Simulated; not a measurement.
## How the vibrations of SbAs change with volume

All numbers below come from an electronic-structure code, DFT PBEsol, scalar-relativistic, plane waves, PAW. Cutoff 420 eV, 12×12×12 k-points (Γ-centred), Fermi-Dirac smearing of 0.15 eV. No spin polarisation. Phonons by linear response, acoustic sum rule imposed.

The cell, relaxed at this level:
```cif
data_structure
_symmetry_space_group_name_H-M 'Fm-3m'
_symmetry_Int_Tables_number 225
_cell_length_a 5.7642
_cell_length_b 5.7642
_cell_length_c 5.7642
_cell_angle_alpha 90.000
_cell_angle_beta 90.000
_cell_angle_gamma 90.000
_cell_volume 191.52
loop_
_atom_site_label
_atom_site_type_symbol
_atom_site_symmetry_multiplicity
_atom_site_Wyckoff_symbol
_atom_site_fract_x
_atom_site_fract_y
_atom_site_fract_z
_atom_site_occupancy
Sb1 Sb 4 b 0.00000 0.50000 0.00000 1
As1 As 4 a 0.00000 0.00000 0.00000 1
```

In a metal, frequencies depend on the k mesh and the smearing, soft modes most.

Cells at 0.98 and 1.02 times the equilibrium volume were relaxed in shape and atoms as far as symmetry leaves them free; γ = −d ln ν / d ln V, modes matched by rank.

(1) Give the optical frequencies at Γ (cm⁻¹) at the three volumes and the mode Grüneisen parameters.

(2) What pressures hold the two strained cells, and what bulk modulus follows?

Results:

(1)
| 0.98 V | V | 1.02 V | γ | degeneracy |
| --- | --- | --- | --- | --- |
| 112i | 121i | 129i | – | 3 |

i marks imaginary modes: the cell is unstable against these displacements at all three volumes, and γ isn't given for them.

(2) 1.58 GPa at 0.98 V and -1.42 GPa at 1.02 V, so B = −dP/d ln V ≈ 75 GPa.

Wall times, where recorded: PBEsol fixed-volume relaxation (2 runs, 2 atoms), 21 to 22 s each; PBEsol cell relaxation (2 atoms), 36 s; PBEsol phonon run (3 runs), 3.4 min each. They ran on one thread of Arm Neoverse V1. Launch command: `dft run input.yaml --threads 1 --pin off --max-ram 3072MiB --backend cpu --events-out ev --progress --plain --runs-dir out`. This isn't a like-for-like benchmark. The hosts were shared with other jobs. The program was a development build.
